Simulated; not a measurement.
The system is BaAs2Ru2.

```xyz
5
Lattice="-2.0856 2.0856 6.2125 2.0856 -2.0856 6.2125 2.0856 2.0856 -6.2125" Properties=species:S:1:pos:R:3 pbc="T T T"
Ba    0.0000    0.0000    0.0000
Ru    2.0856    0.0000    3.1062
Ru    0.0000    2.0856    3.1062
As    0.0000    0.0000    4.3317
As    0.0000    0.0000    8.0932
```

The cell is a database's computed one.

- Program: an electronic-structure code
- Task: single point
- Functional: PBEsol
- Potentials or basis: built-in PAW
- Cutoff: 420 eV (not typed: the program's choice for these potentials)
- k mesh: 9 × 9 × 9
- Occupations: fermi-dirac, width 0.05 eV
- Spin: no spin polarisation

On this cell: pressure -3.0 GPa; largest force 0.060 eV/Å; band gap on the k mesh none (metal or under the smearing width).

The same run follows on a disturbed copy (atoms moved at random, drawn with an rms of 0.05 Å):

```
Ba Ru As
1.0
    -2.08560    2.08560    6.21246
     2.08560   -2.08560    6.21246
     2.08560    2.08560   -6.21246
Ba Ru As
1 2 2
Cartesian
  -0.0217 0.0149 -0.0057
  2.0891 0.0460 3.0830
  -0.0059 2.0605 3.0640
  0.0289 0.0122 4.3683
  -0.0221 -0.0150 8.0482
```

Task: What does the disturbed cell give?

Result: The energy (extrapolated to zero smearing) moves by +13.4 meV/atom; pressure -4.2 GPa; largest force 0.900 eV/Å; band gap on the k mesh none (metal or under the smearing width).

Forces on the atoms (eV/Å):
```
Ba   0.047 -0.028 -0.048
Ru   0.135 -0.863  0.217
Ru  -0.083  0.591  0.376
As  -0.291 -0.253 -0.714
As   0.193  0.553  0.169
```

Stress tensor (GPa, compression positive):
```
-4.07  0.00 -0.72
 0.00 -4.39 -1.42
-0.72 -1.42 -4.20
```

Caveats: the PAW data sets come from PBE, with cores solved anew for the run's functional, which leaves a small shift of forces and pressure.

Time and hardware: of two timed runs behind this (PBEsol single point; inputs of 5 atoms), the shorter took 10 s of wall time and the longer 2.2 min, on 2 threads of Arm Neoverse V2. Launch command: `dft run input.yaml --threads 2 --pin off --max-ram 5632MiB --backend cpu --events-out ev --progress --plain --runs-dir out`. The hosts were shared with other jobs. The program was a development build.
